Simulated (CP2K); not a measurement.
The system is Al2O3.

```
Al O
1.0
     2.88432    0.00000    0.00000
    -1.44216    2.49790    0.00000
     0.00000    0.00000    9.33675
Al O
2 3
Direct
  0.00165 0.99416 0.15147
  0.00165 0.99416 0.85148
  0.33223 0.67056 0.22133
  0.66556 0.33723 0.99902
  0.33223 0.67056 0.77670
```

The cell comes from a database or a generator and needn't be the stable form of this composition.

The cell isn't the ideal one: atoms moved 0.04 Å in one direction.

Base run:

| Item | Value |
| --- | --- |
| Program | CP2K 2026.2 |
| Functional | PBE |
| Potentials or basis | POTENTIAL_UZH Al GTH-PBE-q3, O GTH-PBE-q6; TZVP-MOLOPT-PBE-GTH basis |
| Density cutoff | 9524 eV |
| k mesh | 11 × 11 × 3 |
| Occupations | fermi-dirac, width 0.05 eV |
| Spin | no spin polarisation |

Its results: band gap on the k mesh 4.70 eV, indirect (least direct gap 4.93 eV); pressure -0.4 GPa; largest force 0.712 eV/Å.

Task: The run is repeated on the same cell with these changes: potentials or basis from POTENTIAL_UZH Al GTH-PBE-q3, O GTH-PBE-q6; TZVP-MOLOPT-PBE-GTH basis to POTENTIAL_UZH Al GTH-PBE-q3, O GTH-PBE-q6; ccGRB-D basis; basis sets from Al TZVP-MOLOPT-PBE-GTH-q3, O TZVP-MOLOPT-PBE-GTH-q6 to Al ccGRB-D-q3, O ccGRB-D-q6. What comes out?

Result: Band gap on the k mesh 5.07 eV, indirect (least direct gap 5.29 eV); pressure 4.0 GPa; largest force 0.919 eV/Å.

Caveats: an odd mesh through Γ misses points on the zone boundary, where band edges often lie; the basis of atomic orbitals isn't converged, which shifts pressures, moduli and gaps.

Of two timed runs behind this (PBE single point; inputs of 5 atoms), the shorter took 68 s of wall time and the longer 1.8 min, on one thread of Arm Neoverse V1. Launch command: `OMP_NUM_THREADS=1 cp2k.psmp -i al2o3_scf.inp -o al2o3_scf.out`. The hosts were shared with other jobs.
